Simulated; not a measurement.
Crystal: Te2W.

```
W Te
1.0
     3.49600    0.00000    0.00000
     0.00000    6.28200    0.00000
     0.00000    0.00000   14.07000
W Te
4 8
Direct
  0.00000 0.90050 0.50000
  0.50000 0.09950 0.00000
  0.50000 0.54140 0.51490
  0.00000 0.45860 0.01490
  0.50000 0.80020 0.36000
  0.00000 0.19980 0.86000
  0.00000 0.85170 0.11070
  0.50000 0.14830 0.61070
  0.50000 0.35590 0.15510
  0.00000 0.64410 0.65510
  0.00000 0.29410 0.40350
  0.50000 0.70590 0.90350
```

* Program: an electronic-structure code
* Task: relaxation of cell and atoms
* Functional: LDA
* Potentials or basis: built-in PAW
* Cutoff: 420 eV (not typed: the program's choice for these potentials)
* k mesh: 8 × 5 × 2
* Occupations: fermi-dirac, width 0.05 eV
* Spin: no spin polarisation

At the start: volume 25.75 Å³/atom.

Question: Where does the relaxation end?

Answer: It ends after 7 steps and the volume is 24.60 Å³/atom (-4.4 %); space group Pmn2_1 (No. 31, to 0.05 Å).

Step by step:
```
step  energy change (eV)  largest force (eV/Å)  volume (Å³)
   1              0.0000                0.3929       309.00
   2             -0.1236                0.0805       298.85
   3             -0.1296                0.0435       295.49
   4             -0.1300                0.0640       295.01
   5             -0.1303                0.0354       295.53
   6             -0.1305                0.0029       295.26
   7             -0.1271                0.0028       295.26
```

Final structure:
```cif
data_structure
_symmetry_space_group_name_H-M 'P 1'
_symmetry_Int_Tables_number 1
_cell_length_a 3.4546
_cell_length_b 6.2189
_cell_length_c 13.7433
_cell_angle_alpha 90.000
_cell_angle_beta 90.000
_cell_angle_gamma 90.000
_cell_volume 295.26
loop_
_atom_site_label
_atom_site_type_symbol
_atom_site_fract_x
_atom_site_fract_y
_atom_site_fract_z
_atom_site_occupancy
W1 W 0.00000 0.89894 0.49961 1
W2 W 0.50000 0.10106 0.99961 1
W3 W 0.50000 0.54355 0.51521 1
W4 W 0.00000 0.45645 0.01521 1
Te1 Te 0.50000 0.80041 0.35676 1
Te2 Te 0.00000 0.19959 0.85676 1
Te3 Te 0.00000 0.85206 0.11116 1
Te4 Te 0.50000 0.14794 0.61116 1
Te5 Te 0.50000 0.35588 0.15808 1
Te6 Te 0.00000 0.64412 0.65808 1
Te7 Te 0.00000 0.29451 0.40339 1
Te8 Te 0.50000 0.70549 0.90339 1
```

Caveat: the plane-wave basis is chosen anew once the cell has moved, so the energies of steps on either side of that aren't comparable; the PAW data sets come from PBE, with cores solved anew for the run's functional, which leaves a small shift of forces and pressure.

Time and hardware: the LDA cell relaxation behind this (12 atoms in its input) took 4.6 min of wall time on 4 threads of Intel Xeon at 2.7 GHz, with a peak memory of 1.5 GiB. The command was `dft run input.yaml --threads 4 --pin off --max-ram 11264MiB --backend cpu --events-out ev --progress --plain --runs-dir out`. The host was shared, so the time is rough. The program was a development build.
